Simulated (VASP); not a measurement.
# Rb2S (Fm-3m) in VASP: reference runs, part 2 of 3

VASP 6.6.1. Earlier steps stand in the parts before.

### Step 3. Single point, PBE (atoms moved at random, drawn with an rms of 0.05 Å)

The input, INCAR:

```
PREC = Accurate
ENCUT = 520
EDIFF = 1E-7
ISMEAR = -1
SIGMA = 0.05
LREAL = False
LASPH = True
NELM = 100
ALGO = Normal
ISIF = 2
LWAVE = False
LCHARG = False
GGA = PE
NBANDS = 19
```

The input, KPOINTS:

```
Automatic mesh
0
Gamma
  6 6 6
```

The input, POSCAR:

```
Rb2S
1.0
    0.0000000000      3.8886604667      3.8886604667
    3.8886604667      0.0000000000      3.8886604667
    3.8886604667      3.8886604667      0.0000000000
Rb S
2 1
Direct
    0.2410140000      0.2567700000      0.2568870000
    0.7481270000      0.7524730000      0.7482140000
    0.0004360000      0.0085960000     -0.0049210000
```

Potentials or basis: VASP PAW PBE potentials, release 64 (Rb_sv, S).

Started as:

```sh
cat potpaw_PBE.64/Rb_sv/POTCAR potpaw_PBE.64/S/POTCAR > POTCAR
mpirun -np 1 vasp_std > vasp.out
```

OUTCAR:

```text
PREC = Accurate
   ENCUT = 520
   EDIFF = 1E-7
   ISMEAR = -1
   LREAL = False
   LASPH = True
   NELM = 100
   ISIF = 2
   GGA = PE

 ion  position               nearest neighbor table
   1  0.241  0.257  0.257-   3 3.31   3 3.37   3 3.38   3 3.41   2 3.84   2 3.88   2 3.88   2 3.90
                             2 3.90   2 3.94
   2  0.748  0.752  0.748-   3 3.34   3 3.36   3 3.38   3 3.39   1 3.84   1 3.88   1 3.88   1 3.90
                             1 3.90   1 3.94
   3  0.000  0.009  0.995-   1 3.31   2 3.34   2 3.36   1 3.37   1 3.38   2 3.38   2 3.39   1 3.41

  LATTYP: Found a face centered cubic cell.
 ALAT       =     7.7773209334

  Lattice vectors:

 A1 = (   0.0000000000,   3.8886604667,   3.8886604667)
 A2 = (   3.8886604667,   0.0000000000,   3.8886604667)
 A3 = (   3.8886604667,   3.8886604667,   0.0000000000)

Analysis of symmetry for initial positions (statically):
=====================================================================
 Subroutine PRICEL returns:
 Original cell was already a primitive cell.

 Routine SETGRP: Setting up the symmetry group for a
 face centered cubic supercell.

[... 194 lines left out ...]

 E-fermi :   1.1058     XC(G=0):  -7.2284

 val. band max:       -0.0074710475   @ k =   0.0000   0.5000   0.5000
 cond. band min:       1.9971746139   @ k =   0.0000   0.0000   0.0000
 fundamental gap:      2.0046456614
 Fermi energy:         1.1058487780

 k-point     1 :       0.0000    0.0000    0.0000
  band No.  band energies     occupation
      1     -26.2749      2.00000
      2     -26.1625      2.00000
      3     -10.5377      2.00000
      4     -10.5367      2.00000
      5     -10.5303      2.00000
      6     -10.1656      2.00000
[... 857 lines left out ...]
      6     -10.2707      2.00000
[... 11 lines left out ...]
     18       6.7719      0.00000
     19       7.4603      0.00000

 [... further k-points ...]

------------------------ aborting loop because EDIFF is reached ----------------------------------------

  FORCE on cell =-STRESS in cart. coord.  units (eV):
  Direction    XX          YY          ZZ          XY          YZ          ZX
  --------------------------------------------------------------------------------------
  -------------------------------------------------------------------------------------
  Total        0.2916360      0.2888824      0.2845915      0.0154610     -0.0690831     -0.0116308
  in kB        3.9730275      3.9355154      3.8770588      0.2106284     -0.9411362     -0.1584490
  external PRESSURE =       3.9285339 kB  Pullay stress =       0.0000000 kB

 VOLUME and BASIS-vectors are now :
 -----------------------------------------------------------------------------
  energy-cutoff  :      520.00
  volume of cell :      117.61
      direct lattice vectors                 reciprocal lattice vectors
     0.000000000  3.888660467  3.888660467    -0.128578981  0.128578981  0.128578981
     3.888660467  0.000000000  3.888660467     0.128578981 -0.128578981  0.128578981
     3.888660467  3.888660467  0.000000000     0.128578981  0.128578981 -0.128578981

 POSITION                                       TOTAL-FORCE (eV/Angst)
 -----------------------------------------------------------------------------------
      1.99744      1.93617      1.93571        -0.067434     -0.017227      0.050218
      5.83566      5.81876      5.83532         0.039774     -0.000742      0.026224
      3.90295      3.87122      0.03512         0.027660      0.017969     -0.076441
 -----------------------------------------------------------------------------------
    total drift:                               -0.000019      0.000057     -0.000002

  FREE ENERGIE OF THE ION-ELECTRON SYSTEM (eV)
  ---------------------------------------------------
  free  energy   TOTEN  =        -9.0142735080 eV

  energy  without entropy=       -9.0142735077  energy(sigma->0) =       -9.01427351
```

stdout:

```text
POSCAR found type information on POSCAR RbS
 POSCAR found :  2 types and       3 ions
 scaLAPACK will be used
 LDA part: xc-table for (Slater+PW92), standard interpolation
 POSCAR, INCAR and KPOINTS ok, starting setup
 FFT: planning ... GRIDC
 FFT: planning ... GRID_SOFT
 FFT: planning ... GRID
 WAVECAR not read
 entering main loop
```

Run time: 4.7 min. Hardware: 1 thread of Intel Xeon Platinum 8488C (Sapphire Rapids), shared host; peak memory 0.38 GiB.

Results:

```
Free energy            : -9.0143 eV
Pressure               : 0.4 GPa
Largest force          : 0.086 eV/Å
Band gap on the k mesh : 2.00 eV, indirect (least direct gap 2.37 eV)
```

Forces on the atoms (eV/Å):
```
Rb  -0.067 -0.017  0.050
Rb   0.040 -0.001  0.026
S    0.028  0.018 -0.076
```

Levels at points of the mesh, in eV from the valence-band top:
| k point | band 10 | band 11 | band 12 | band 13 | band 14 | band 15 |
| --- | --- | --- | --- | --- | --- | --- |
| (0.00, 0.00, 0.00) | -0.37 | -0.37 | -0.37 | 2.00 | 4.70 | 4.70 |
| (0.50, 0.00, 0.00) | -0.50 | -0.18 | -0.17 | 4.13 | 4.74 | 5.32 |
| (0.00, 0.50, 0.00) | -0.50 | -0.17 | -0.16 | 4.10 | 4.72 | 5.31 |
| (0.00, 0.00, 0.50) | -0.50 | -0.16 | -0.15 | 4.09 | 4.71 | 5.31 |
| (0.50, 0.50, 0.50) | -0.50 | -0.18 | -0.16 | 4.13 | 4.73 | 5.32 |
| (0.50, 0.50, 0.00) | -0.77 | 0.00 | 0.00 | 3.24 | 4.75 | 5.73 |
| (0.00, 0.50, 0.50) | -0.77 | -0.01 | 0.00 | 3.24 | 4.75 | 5.73 |
| (0.50, 0.00, 0.50) | -0.77 | 0.00 | 0.00 | 3.24 | 4.75 | 5.73 |

A k mesh can miss the band edges.

### Step 4. Equation of state, PBE, 36.85 Å³/atom (volume scaled by 0.94)

INCAR, as its differences from that of step 3:

```diff
@@ -7,3 +7,3 @@
 LASPH = True
-NELM = 100
+NELM = 80
 ALGO = Normal
```

The input, KPOINTS:

```
regular mesh
0
Gamma
  6 6 6
```

The input, POSCAR:

```
Rb2S
1.0
    0.0000000000      3.8092777747      3.8092777747
    3.8092777747      0.0000000000      3.8092777747
    3.8092777747      3.8092777747      0.0000000000
Rb S
2 1
Direct
    0.2500000000      0.2500000000      0.2500000000
    0.7500000000      0.7500000000      0.7500000000
    0.0000000000      0.0000000000      0.0000000000
```

Started as:

```sh
cat potpaw_PBE.64/Rb_sv/POTCAR potpaw_PBE.64/S/POTCAR > POTCAR
mpirun -np 1 vasp_std > vasp.out
```

Run time: 39 s. Hardware: 1 thread of Intel Xeon Platinum 8488C (Sapphire Rapids), shared host; peak memory 0.23 GiB.

It converged, with:

```yaml
Free_energy: -8.9745 eV
Pressure: 1.6 GPa
Band_gap_on_the_k_mesh: 2.14 eV, indirect (least direct gap 2.59 eV)
```

### Step 5. Equation of state, PBE, 37.63 Å³/atom (volume scaled by 0.96)

The input, INCAR:

```
SYSTEM = Rb2S
ALGO = Normal
EDIFF = 1E-7
ENCUT = 520
GGA = PE
ISIF = 2
ISMEAR = -1
LASPH = .TRUE.
LCHARG = .FALSE.
LREAL = .FALSE.
LWAVE = .FALSE.
NBANDS = 19
NELM = 60
PREC = Accurate
SIGMA = 0.05
```

The input, KPOINTS:

```
k-points
0
G
  6 6 6
  0 0 0
```

The input, POSCAR:

```
Rb2S
1.0
    0.0000000000      3.8361045584      3.8361045584
    3.8361045584      0.0000000000      3.8361045584
    3.8361045584      3.8361045584      0.0000000000
Rb S
2 1
Direct
    0.2500000000      0.2500000000      0.2500000000
    0.7500000000      0.7500000000      0.7500000000
    0.0000000000      0.0000000000      0.0000000000
```

Started as:

```sh
cat potpaw_PBE.64/Rb_sv/POTCAR potpaw_PBE.64/S/POTCAR > POTCAR
mpirun -np 1 vasp_std > vasp.out
```

It took 40 s on 1 thread of Intel Xeon Platinum 8488C (Sapphire Rapids), shared host; peak memory 0.24 GiB.

The run converged. Its results:

```
Free energy            : -8.9949 eV
Pressure               : 1.2 GPa
Band gap on the k mesh : 2.10 eV, indirect (least direct gap 2.52 eV)
```

[end of part 2 of 3]
